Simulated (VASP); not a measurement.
Crystal: TeO2.

```
Te O
1.0
     4.79600    0.00000    0.00000
     0.00000    4.79600    0.00000
     0.00000    0.00000    7.62600
Te O
4 8
Direct
  0.02000 0.02000 0.00000
  0.48000 0.52000 0.25000
  0.98000 0.98000 0.50000
  0.52000 0.48000 0.75000
  0.14200 0.26800 0.18200
  0.23200 0.64200 0.43200
  0.85800 0.73200 0.68200
  0.76800 0.35800 0.93200
  0.64200 0.23200 0.56800
  0.73200 0.85800 0.31800
  0.35800 0.76800 0.06800
  0.26800 0.14200 0.81800
```

* Program: VASP 6.6.1
* Task: relaxation of the atoms
* Functional: LDA
* Potentials or basis: VASP PAW LDA potentials, release 64 (Te, O)
* Cutoff: 520 eV
* k mesh: 6 × 6 × 4
* Occupations: fermi-dirac, width 0.05 eV
* Spin: no spin polarisation

At the start: pressure -4.0 GPa; volume 14.62 Å³/atom.

Q: Where does the relaxation end?

A: Over 11 steps the energy falls by 15.5 meV/atom; space group P4_12_12 (No. 92, to 0.05 Å).

Step by step:
```tsv
step	energy change (eV)	largest force (eV/Å)	pressure (GPa)
1	0.0000	0.8011	-4.03
2	-0.0987	0.5072	0.16
3	-0.1123	0.3448	-1.00
4	-0.1504	0.2083	-1.76
5	-0.1724	0.0916	-2.87
6	-0.1760	0.0749	-2.77
7	-0.1814	0.1476	-2.45
8	-0.1836	0.0944	-2.66
9	-0.1852	0.0455	-3.06
10	-0.1856	0.0358	-3.05
11	-0.1861	0.0078	-3.02
```

Final structure:
```
Te O
1.0
     4.79600    0.00000    0.00000
     0.00000    4.79600    0.00000
     0.00000    0.00000    7.62600
Te O
4 8
Direct
  0.02276 0.02276 0.00000
  0.47724 0.52276 0.25000
  0.97724 0.97724 0.50000
  0.52276 0.47724 0.75000
  0.13949 0.25498 0.18884
  0.24502 0.63949 0.43884
  0.86051 0.74502 0.68884
  0.75498 0.36051 0.93884
  0.63949 0.24502 0.56116
  0.74502 0.86051 0.31116
  0.36051 0.75498 0.06116
  0.25498 0.13949 0.81116
```

The LDA relaxation behind this (12 atoms in its input) took 4 min of wall time on 8 MPI ranks of Intel Xeon Platinum 8488C (Sapphire Rapids). The command was `mpirun -np 8 vasp_std > vasp.out`. The host was shared with other jobs.
